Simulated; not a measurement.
BaH2:

```
CELL_PARAMETERS angstrom
4.46203 0.00000 0.00000
-2.23101 3.86423 0.00000
0.00000 0.00000 6.05529
ATOMIC_POSITIONS crystal
Ba 0.33333 0.66667 0.25000
Ba 0.66667 0.33333 0.75000
H 0.00000 0.00000 0.00000
H 0.00000 0.00000 0.50000
H 0.66667 0.33333 0.25000
H 0.33333 0.66667 0.75000
```

The cell comes from a database or a generator and needn't be the stable form of this composition.

A run of the program on this cell left the log below. Logs are shortened: lines on timing, memory, paths and dates and some standing lists are left out, and cuts for length are marked.

```text
Warning: RAYON_NUM_THREADS=2 ignored (pool sized by the plan → 2); use --threads N
Engine: dft, aarch64-unknown-linux-gnu
Pseudopotentials: kind: paw
Pseudopotential: Ba, paw, valence charge 10, recommended cutoff 420 eV (normal), Ba.paw
Pseudopotential: H, paw, valence charge 1, recommended cutoff 420 eV (normal), H.paw
Functional definition: PBE
  parameter kappa = 0.804
  parameter beta = 0.06672455060314922
  exchange = pbe_x(kappa = kappa, mu = beta*pi^2/3)
  correlation = pbe_c(beta = beta)
Crystal: 6 atoms, lattice volume = 104.407 Å³
Basis set: ecut = 420 eV, 2055 PW (Γ), exchange–correlation on 60×60×90 points (8 copies of the dense FFT grid, shifted against one another)
Bands: 18, of which v1, the nominal top of the filled ones, is band 12 counted from 1 (11 counted from 0)
Symmetry: 24 space group operations
Space group: P63/mmc (ITA 194), of the structure as read, at distance tolerance 4.7e-5 Å
k-points: 24 of 245
Non-local potential: Ba, projectors of the file, l = 0: 3, l = 1: 2, l = 2: 2, l = 3: 2
Non-local potential: H, projectors of the file, l = 0: 2, l = 1: 1
PAW form: soft (Blöchl's): semilocal exchange-correlation on the pseudo side does not see the compensation charge
PAW one-centre angular grid: Ba, 194 points (default); XC on 64 Gauss nodes
PAW one-centre angular grid: H, 110 points (default); XC on 64 Gauss nodes
Initial density: superposition of atomic densities (neutral atoms: chi_scale 0, normalization atom), corrected by the library's trained network
Initial wavefunctions: pseudopotential atomic-orbital guess
Functional: x = pbe(κ = 0.804, μ = 0.2195149727645171), c = pbe(β = 0.06672455060314922)
SCF iter   1: F=—  HF=-11965.492120 eV  |F-HF|=—  |Δ(HF+E_count)|=         —  Δρ=1.33e-3  dr2=1.70e-3  ethr=1.77e-3  ⟨swp⟩=8.0  Hψ=2861  notcnv=0
preconditioner: auto → Resta (q_TF=auto, 2.135 Å⁻¹)  ε∞=2.8  [insulator: Δε(μ)=2.009 eV  Ē_g=12.029 eV  σ=0.015 eV  W_gap=1.00  n_scr=22 (ndim 8)  ℏωp=16.3 eV  f_vac=0.000  D(μ)=0.00/eV (n_scr^D=0)  ε∞_Penn≈2.8]
SCF iter   2: F=—  HF=-11965.493539 eV  |F-HF|=—  |Δ(HF+E_count)|=   1.42e-3  Δρ=7.23e-4  dr2=4.48e-4  ethr=7.10e-6  ⟨swp⟩=2.1  Hψ=989  notcnv=0  defer=39
SCF iter   3: F=—  HF=-11965.494239 eV  |F-HF|=—  |Δ(HF+E_count)|=   7.00e-4  Δρ=1.67e-4  dr2=3.14e-5  ethr=1.87e-6  ⟨swp⟩=2.0  Hψ=738  notcnv=0  defer=15
automatic band count: iteration 3 solves 17 bands in place of 18: the levels show a gap, and the empty bands left out lie too high to hold charge; the band table lists the bands solved (type scf.n_extra_bands for more)
SCF iter   4: F=—  HF=-11965.494259 eV  |F-HF|=—  |Δ(HF+E_count)|=   1.94e-5  Δρ=4.69e-5  dr2=3.31e-6  ethr=1.31e-7  ⟨swp⟩=2.8  Hψ=680  notcnv=0  defer=15
SCF iter   5: F=—  HF=-11965.494260 eV  |F-HF|=—  |Δ(HF+E_count)|=   1.63e-6  Δρ=1.03e-5  dr2=1.40e-7  ethr=1.38e-8  ⟨swp⟩=2.6  Hψ=662  notcnv=0  defer=15
SCF iter   6: F=-11965.494260 eV  HF=-11965.494260 eV  |F-HF|=8.86e-10  |Δ(HF+E_count)|=   6.98e-8  Δρ=1.06e-6  dr2=1.61e-9  ethr=4.17e-10  ⟨swp⟩=7.1  Hψ=1927  notcnv=0
SCF 1 converged in 6 iterations: F = -11965.494260 eV  dr2 = 1.61e-9
  greatest PAW one-centre occupation: 0.955 electrons in one spin orbital (limit 2), on the Ba atom at site 1 (counted from 0), in its partial waves of l = 0
SCF converged after 6 iterations
Free energy (F): -11965.494260 eV
Harris-Foulkes:  -11965.494260 eV  (|F-HF|=8.86e-10)
Internal energy: -11965.494260 eV  (E = F + TS)
E sigma→0 (E₀):  -11965.494260 eV
Fermi energy:    7.085359 eV
--- Per-component energies (eV) ---
  E_band       = -120.444366
  E_kinetic    = 389.658598
  E_local      = -595.656236  (includes V_loc(G=0)·N_el)
  E_nonlocal   = 118.973575
  E_hartree    = 179.531897
  E_xc         = -372.956100
  E_vxc        = -318.777346  (∫ρ·V_xc dr)
  E_paw        = -10453.338086  (= ΣΔE_a)
  E_vpaw       = -73.701952  (= ΣTr[D̂ρ^β])
  E_aug_tail   = -0.004588  (compensation charges beyond the density's cutoff)
  E_ewald      = -1231.703320
  E_smearing   = -0.000000  (= −TS)
  E_closure    = 0.000000  (closes the sum)
  Σ components = -11965.494260   (vs F -11965.494260, Δ=0.00e0)
--- Forces (eV/Å), atoms counted from 1 ---
  atom   1  Ba     0.00000000     0.00000000     0.00000000
  atom   2  Ba     0.00000000    -0.00000000     0.00000000
  atom   3  H     -0.00000000    -0.00000000     0.00000000
  atom   4  H     -0.00000000    -0.00000000     0.00000000
  atom   5  H      0.00000000     0.00000000     0.00000000
  atom   6  H     -0.00000000    -0.00000000     0.00000000
  max |Σ_I F_I| component: 3.73e-17 eV/Å
--- Stress (GPa, compression-positive) ---
       -0.639123       0.000000       0.000000
       -0.000000      -0.639123       0.000000
        0.000000       0.000000      -0.362635
  P = ⅓ Tr σ = -0.5470 GPa (-5.470 kbar)
--- Band table (eV; the first three rows and the last of 24) ---
  k-point 0: bands = ["-20.8199", "-20.6468", "-6.6602", "-5.8456", "-5.8456", "-5.6022", "-5.6022", "-5.5686", "1.9691", "3.2825", "5.6881", "6.0898", "9.0796", "9.0796", "10.0422", "10.0422", "10.0921"]
  k-point 1: bands = ["-20.8037", "-20.6637", "-6.5731", "-5.8229", "-5.8229", "-5.6957", "-5.6259", "-5.6259", "2.1925", "3.3182", "5.5703", "6.0636", "8.9058", "8.9058", "9.6711", "9.6711", "10.2770"]
  k-point 2: bands = ["-20.7610", "-20.7075", "-6.3316", "-5.9998", "-5.7628", "-5.7628", "-5.6876", "-5.6876", "2.7220", "3.2023", "5.5394", "5.8462", "8.8562", "8.8562", "9.1292", "9.1292", "9.9713"]
  k-point 23: bands = ["-20.7032", "-20.6934", "-6.5034", "-6.4710", "-6.0734", "-5.9159", "-5.6925", "-5.6473", "4.3908", "4.4567", "4.5602", "4.5965", "8.0812", "8.1530", "10.1914", "10.6978", "11.5404"]
```

Q: What input gives this log?

A: Single point with PBE, no spin polarisation. The files as run (others can give the same):

input.yaml
```yaml
crystal:
  lattice:
    - [4.4620250523, 0.0, 0.0]
    - [-2.2310125262, 3.8642270477, 0.0]
    - [0.0, 0.0, 6.05529259]
  atoms:
    - { symbol: Ba, position: [0.3333333333, 0.6666666667, 0.25] }
    - { symbol: Ba, position: [0.6666666667, 0.3333333333, 0.75] }
    - { symbol: H, position: [0.0, 0.0, 0.0] }
    - { symbol: H, position: [0.0, 0.0, 0.5] }
    - { symbol: H, position: [0.6666666667, 0.3333333333, 0.25] }
    - { symbol: H, position: [0.3333333333, 0.6666666667, 0.75] }
hamiltonian:
  xc: pbe
  pseudopotentials: { kind: paw }
kpoints:
  mp_grid: { grid: [7, 7, 5] }
scf:
  occupations: { method: gaussian, width: 0.015 }
output:
  forces: true
  stress: true
  eigenvalues: true
```

Potentials or basis: built-in PAW.
Run with:
```console
$ dft run input.yaml --threads 2 --pin off --max-ram 5632MiB --backend cpu --events-out ev --progress --plain --runs-dir out
```

Caveat: odd divisions of the mesh miss points on the zone boundary, where band edges often lie, so the gap on the mesh can be too wide; spin-orbit coupling is left out, which moves the levels of the heavy elements.

Time and hardware: the PBE single point behind this (6 atoms in its input) took 1.7 s on 2 threads of Arm Neoverse V1, with a peak memory of 0.36 GiB. The host was shared, so the time is rough. The program was a development build.
